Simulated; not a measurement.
# GeS, space group Cmcm: a short molecular-dynamics run

Program: an electronic-structure code through its Python package.

Input file `POSCAR`:
```text
GeS
1.0
   1.93411895   -5.52899782    0.00000000
   1.93411895    5.52899782    0.00000000
   0.00000000    0.00000000    3.86175071
Ge S
2 2
Direct
   0.86169985    0.13830015    0.25000000
   0.13830015    0.86169985    0.75000000
   0.64909672    0.35090328    0.25000000
   0.35090328    0.64909672    0.75000000
```

Notebook, run cell by cell (the value of a cell's last expression is shown):

**Cell 1**
```python
import json
import warnings

import dft as az
from ase.io import read
import numpy as np

XC = 'pbesol'
SMEARING = 'fixed'
KGRID = (2, 2, 1)
N_STEPS = 10
TEMPERATURE_K = 100

warnings.simplefilter('ignore', az.DeckWarning)

atoms = read('POSCAR', format='vasp')
system = az.Crystal.from_ase(atoms)

[site.symbol for site in system.resolved().sites]
```
Output:
```text
['Ge', 'Ge', 'S', 'S']
```

**Cell 2**
```python
model = (
    system.supercell(1, 1, 2).calculation()
    .functional(XC)
    .occupations(SMEARING)
    .kpoints(*KGRID)
    .md('nve', timestep=2.0, steps=N_STEPS, temperature=TEMPERATURE_K, initial_velocities='maxwell_boltzmann', seed=920)
)
done = model.run(threads=1, pin='off', events_out='stream.ndjson')
with open('stream.ndjson') as stream:
    events = [json.loads(line) for line in stream]
steps = [e['data'] for e in events if e['event'] == 'md_step']
r = done.report
```

**Cell 3**
```python
r['published_state_doubts']
```
Output:
```text
[]
```

**Cell 4**
```python
r['mixing_algorithm'], r['preconditioner'], r['eigensolver']
```
Output:
```text
('MSR1', 'Resta', 'band_cg')
```

**Cell 5**
```python
sorted(key for key in r if key.endswith('_ev'))
```
Output:
```text
['energy_sigma0_ev', 'entropy_ts_ev', 'fermi_energy_ev', 'free_energy_ev', 'gap_by_band_count_ev',
 'harris_foulkes_ev', 'internal_energy_ev', 'lagrangian_ev', 'lagrangian_sigma0_ev']
```

**Cell 6**
```python
for s in steps[::1]:
    print('%3d %7.1f fs  total %.4f eV  T %6.1f K' % (s['step'], s['time_fs'], s['lagrangian_ev'] + s['e_kin_ev'], s['temperature_k']))
```
Output:
```text
  0     0.0 fs  total -20553.7669 eV  T  100.0 K
  1     2.0 fs  total -20553.7669 eV  T   99.8 K
  2     4.0 fs  total -20553.7669 eV  T  110.7 K
  3     6.0 fs  total -20553.7670 eV  T  132.2 K
  4     8.0 fs  total -20553.7670 eV  T  163.7 K
  5    10.0 fs  total -20553.7671 eV  T  204.1 K
  6    12.0 fs  total -20553.7672 eV  T  252.1 K
  7    14.0 fs  total -20553.7673 eV  T  305.8 K
  8    16.0 fs  total -20553.7675 eV  T  363.2 K
  9    18.0 fs  total -20553.7677 eV  T  421.4 K
 10    20.0 fs  total -20553.7679 eV  T  477.3 K
```

**Cell 7**
```python
temperature = np.array([s['temperature_k'] for s in steps])
print(f'mean temperature of the second half {temperature[len(steps) // 2 :].mean():.1f} K')

kept = np.array([s['conserved_ev'] for s in steps], float)
print(f'conserved quantity (thermostat and barostat terms included) drifts by {1000 * (kept[-1] - kept[0]) / len(done.lattice.sites):+.3f} meV/atom')
```
Output:
```text
mean temperature of the second half 337.3 K
conserved quantity (thermostat and barostat terms included) drifts by -0.127 meV/atom
```

**Cell 8**
```python
print('last positions (A) and velocities (A/fs)')
for site, xyz, vel in zip(done.lattice.sites, steps[-1]['positions_ang'], steps[-1]['velocities_ang_fs']):
    print(f'{site.symbol:2s}', ' '.join(f'{v:8.4f}' for v in xyz), ' ', ' '.join(f'{v:9.5f}' for v in vel))
```
Output:
```text
last positions (A) and velocities (A/fs)
Ge   1.9693  -3.9754   0.9554     0.00183   0.00215  -0.00068
Ge   1.9652   3.9644   2.8765     0.00166  -0.00250  -0.00101
S    1.8883  -1.6992   0.9866    -0.00248  -0.00583   0.00126
S    1.8637   1.7199   2.9168    -0.00349   0.00644   0.00115
Ge   1.9046  -3.9844   4.8043    -0.00131   0.00167  -0.00117
Ge   1.9581   3.9932   6.7675     0.00135  -0.00136   0.00031
S    1.9332  -1.7265   4.8558    -0.00070  -0.00703   0.00166
S    1.9137   1.7108   6.7856    -0.00133   0.00650   0.00172
```

Reading the output:
- Total energies depend on the potentials; only differences at equal settings carry meaning.
- Semilocal gaps usually lie well under measured ones.
- Under fixed occupations the level called the Fermi level is the highest filled one on the SCF mesh; off the mesh a filled band can lie a little above it.
- Energy and stress may still move on a finer k-point mesh.
- This cell is a computed structure, which may not be the phase found in nature.
- Gaps and levels are Kohn-Sham values on a finite set of k-points, without spin-orbit coupling.
- A small cell, a coarse mesh and a very short run: it shows the set-up and gives no equilibrium averages.
- The whole script took 17 s on 1 thread of Arm Neoverse V1, on a shared host, peak memory 0.54 GiB.
